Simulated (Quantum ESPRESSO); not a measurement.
**InAs under changes of volume**

One of the cells (28.529 Å³/atom); the others are scaled copies at fixed shape and fractional positions:

```xyz
4
Lattice="4.3114 0.0000 0.0000 -2.1557 3.7338 0.0000 0.0000 0.0000 7.0888" Properties=species:S:1:pos:R:3 pbc="T T T"
In    0.0000    2.4892    0.0042
In    2.1557    1.2446    3.5486
As    0.0000    2.4892    2.6577
As    2.1557    1.2446    6.2021
```

Measurements of this composition are mostly on another form, of space group No. 216.

| Quantity | Value |
| --- | --- |
| Program | Quantum ESPRESSO 7.5 |
| Functional | LDA |
| Potentials or basis | GBRV 1.5 LDA |
| Cutoff | 762 eV |
| Density cutoff | 6095 eV |
| k mesh | 7 × 7 × 4 |
| Occupations | fermi-dirac, width 0.05 eV |
| Spin | no spin polarisation |

| volume (Å³/atom) | energy over the lowest point (meV/atom) | pressure (GPa) |
| --- | --- | --- |
| 26.817 | 2.57 | 1.3 |
| 27.387 | 0.00 | -0.1 |
| 27.958 | 1.93 | -1.3 |
| 28.529 | ? | ? |
| 29.099 | 17.28 | -3.2 |
| 29.670 | 29.83 | -4.1 |
| 30.240 | 45.17 | -4.8 |

Task: What does the run at 28.529 Å³/atom give?

Result: Energy over the lowest point 7.82 meV/atom; pressure -2.3 GPa.

Worked out: A Birch-Murnaghan fit of order 3 (a polynomial in V^(-2/3)) to the other rows has its minimum at 27.42 Å³/atom with B0 = V·E''(V) = 60 GPa and B' = 4.8 at fixed shape and positions, which overstates the stiffness. It gives 7.84 meV/atom at 28.529 Å³/atom, against the run's 7.82, and -dE/dV = -2.2 GPa, against -2.3.

Energies are extrapolated to zero smearing.

Time and hardware: 7 timed runs behind this (LDA single point; inputs of 4 atoms) took 37 to 43 s of wall time each (median 38 s), on 2 MPI ranks of Arm Neoverse V2. Launch command: `OMP_NUM_THREADS=1 mpirun -n 2 pw.x -nk 2 -in pw.in > pw.out`. The hosts were shared, so the times are rough.
